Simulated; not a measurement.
AlGaN$_{2}$ (P3m1), ideal shear of a crystal plane

Theory: DFT LDA, scalar-relativistic, plane waves, PAW. The runs took a 420 eV cutoff, a Γ-centred 8×8×3 mesh and Gaussian smearing (0.05 eV). No spin polarisation. Energies are free energies at this smearing, counted from the undisturbed cell; pressure is positive in compression.

The starting cell (relaxed at this level; it needn't be the usual structure):

```
Al Ga N
1.0
    -3.11940    0.00000    0.00000
    -1.55970   -2.70148    0.00000
     0.00000    0.00000   10.10419
Al Ga N
2 2 4
Cartesian
  0.0000 0.0000 3.5088
  0.0000 0.0000 8.5608
  -3.1194 -1.8010 0.9710
  -3.1194 -1.8010 6.0231
  -3.1194 -1.8010 9.1334
  -3.1194 -1.8010 4.0813
  0.0000 0.0000 1.6260
  0.0000 0.0000 6.6780
```

The cut lies on the cell's a–b face, a (0 0 1) plane (indices in the standard cell, whose axes needn't be the Cartesian ones shown) of area 8.43 Å², between layers 1.94 Å apart. Vector c is tilted by f times 1·a + 1·b (length 5.403 Å) with the atoms' Cartesian places fixed: one unrelaxed fault a cell. The traction is dγ/du, the slope of γ against the slip u in Å.

| f | γ (mJ/m²) | traction (GPa) |
| --- | --- | --- |
| 0.0000 | 0 | 0.0 |
| 0.0833 | 361 | 15.8 |
| 0.1667 | 1341 | 25.4 |
| 0.2500 | 2371 | 17.2 |
| 0.3333 | 2746 | 0.0 |
| 0.4167 | 2571 | -4.8 |
| 0.5000 | 2540 | 4.8 |
| 0.5833 | 2981 | 12.8 |
| 0.6667 | 3368 | 0.0 |
| 0.7500 | 2781 | -24.7 |
| 0.8333 | 1462 | -29.8 |
| 0.9167 | 374 | -16.8 |

**Question.** Read off the first barrier and the stress needed to climb it, and compare with Frenkel's sinusoid.

**Answer.** The first sampled maximum lies at f = 0.333, a slip of 1.80 Å, with γ ≈ 2746 mJ/m², which stands in for the unstable fault energy γ_us, and the steepest sampled slope before it is 25.4 GPa. A sinusoid γ = γ_us sin²(πu/λ) with its maximum there has λ = 3.60 Å and a largest slope πγ_us/λ = 24.0 GPa (1 mJ/m² per Å = 0.01 GPa). The stand-in is too high: a rotation axis of order three or more passes through this point, so the curvature is the same in every direction of the plane and the point is a peak of the γ-surface, which slip goes round.

**Question.** Is there a metastable fault on this line?

**Answer.** The samples dip to a local minimum of 2540 mJ/m² at f = 0.500. It lies off the rotation axes, between two maxima that lie on them, so it is most likely the pass between two peaks of the γ-surface: a saddle for slip across the line, a better estimate of γ_us, and no metastable fault.

The cut is rigid; relaxing the faces lowers these energies and usually the stresses.

Cost: 12 runs of about 5.1 core-minutes in all, on Intel Xeon Processor @ 2.50GHz (Skylake/Cascade Lake) (shared hosts).